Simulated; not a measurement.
Te₃As₂: Ge on an As site

Theory: DFT PBEsol, scalar-relativistic, plane waves, PAW. (420 eV cutoff, 2×2×2 k-mesh, shifted by half a step, Gaussian smearing of 0.02 eV, collinear spin)

Host crystal, relaxed:

```
Te As
1.0
     7.07092   -2.01272   -0.06306
     7.07092    2.01272   -0.06306
    -0.95456    0.00000    9.69512
Te As
6 4
Direct
  0.02938 0.02938 0.28551
  0.97062 0.97062 0.71449
  0.78165 0.78165 0.34071
  0.21835 0.21835 0.65929
  0.37661 0.37661 0.03810
  0.62339 0.62339 0.96190
  0.20048 0.20048 0.14151
  0.79952 0.79952 0.85849
  0.61544 0.61544 0.44782
  0.38456 0.38456 0.55218
```

Supercell of 30 atoms, rows in host cell vectors: -1 2 0; 2 -1 0; 0 0 -1. Atoms relax at the host's cell, keeping the symmetry that the supercell leaves at the site. The cell is small, so energies carry finite-size errors of tenths of an eV. The host's Kohn–Sham gap is 0.22 eV. Atoms are taken from and returned to the elements' standard states.

Spin-orbit coupling is left out, which matters for the bands and energies of heavy elements. The starting moments were lost, and the run ended without a moment.

Defect: Ge on an As site set at (0.200, 0.200, 0.142) of the host cell. Before relaxation its nearest neighbours are 1 Te at 2.79 Å, 2 Te at 2.81 Å, 1 Te at 2.92 Å, 2 Te at 2.94 Å.

| charge | E_f at the valence band top (eV) | moment (μB) | largest move (Å) | atoms near the site |
| --- | --- | --- | --- | --- |
| 0 | 0.05 | 0.00 | 0.04 | 3 Te at 2.83 Å, 1 Te at 2.91 Å, 2 Te at 2.95 Å |

Run times: 5 of the runs behind this (inputs of 2 to 30 atoms) took 0.92 s to 3.6 min of wall time each (median 6.3 s), on 4 threads of AMD EPYC 9R45 (Zen 5) or Intel Xeon Platinum 8488C (Sapphire Rapids), where recorded. For example: PBEsol single point, 8.1 s; PBEsol relaxation, 3.6 min. The times give a sense of scale, and aren't a controlled comparison. Some machines were shared, and the program was a development build.
